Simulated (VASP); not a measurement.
Input of a VASP 6.6.1 run:

INCAR

```
SYSTEM = SrFeO3
PREC     = Accurate       ! precision mode
ENCUT    = 520            ! plane-wave cutoff, eV
EDIFF    = 1E-6           ! SCF threshold, eV
ISMEAR   = -1             ! smearing method
SIGMA    = 0.05           ! smearing width, eV
LREAL    = .FALSE.        ! projectors in reciprocal space
LASPH    = .TRUE.         ! aspherical terms in the spheres
NELM     = 100            ! most SCF steps
ALGO     = Fast           ! electronic algorithm
ISIF     = 2              ! what is computed and relaxed
LWAVE    = .FALSE.        ! write WAVECAR
LCHARG   = .FALSE.        ! write CHGCAR
ISPIN    = 2              ! spin polarisation
MAGMOM   = 0 3 0 0 0      ! initial moments
LORBIT   = 11             ! projections on sites
LMAXMIX  = 4              ! l up to which the mixer works
GGA      = PS             ! functional
```

Contents of KPOINTS:

```
regular mesh
0
G
  5 5 5
  0 0 0
```

The input POSCAR:

```
SrFeO3
1.0
    3.8288137933      0.0000000000      0.0000000000
    0.0000000000      3.8288137933      0.0000000000
    0.0000000000      0.0000000000      3.8288137933
Sr Fe O
1 1 3
Direct
    0.0000000000      0.0000000000      0.0000000000
    0.5000000000      0.5000000000      0.5000000000
    0.5000000000      0.5000000000      0.0000000000
    0.5000000000      0.0000000000      0.5000000000
    0.0000000000      0.5000000000      0.5000000000
```

Potentials or basis: VASP PAW PBE potentials, release 64 (Sr_sv, Fe, O).

Command:

```bash
$ cat potpaw_PBE.64/Sr_sv/POTCAR potpaw_PBE.64/Fe/POTCAR potpaw_PBE.64/O/POTCAR > POTCAR
$ mpirun -np 1 vasp_std > vasp.out
```

**Question.** Estimate the net moment.

**Answer.** 3.10 μB per cell.

**Question.** Predict the band gap on the k mesh.

**Answer.** None (metal or under the smearing width).

**Question.** Estimate the site moments.

**Answer.** Sr +0.01; Fe +2.58; O +0.12 μB.

Caveat: a cell with one magnetic atom can't hold antiferromagnetic order, which such compounds often take; semilocal functionals often make such compounds metallic where correlation or magnetic order opens a gap, which also shifts bond lengths. With open d or f shells a metallic result of PBEsol can be an artefact of self-interaction; +U or a hybrid may open a gap.

The PBEsol single point behind this (5 atoms in its input) took 76 s on one MPI rank of AMD EPYC 7R43 (Zen 3). The host was shared, so the time is rough.
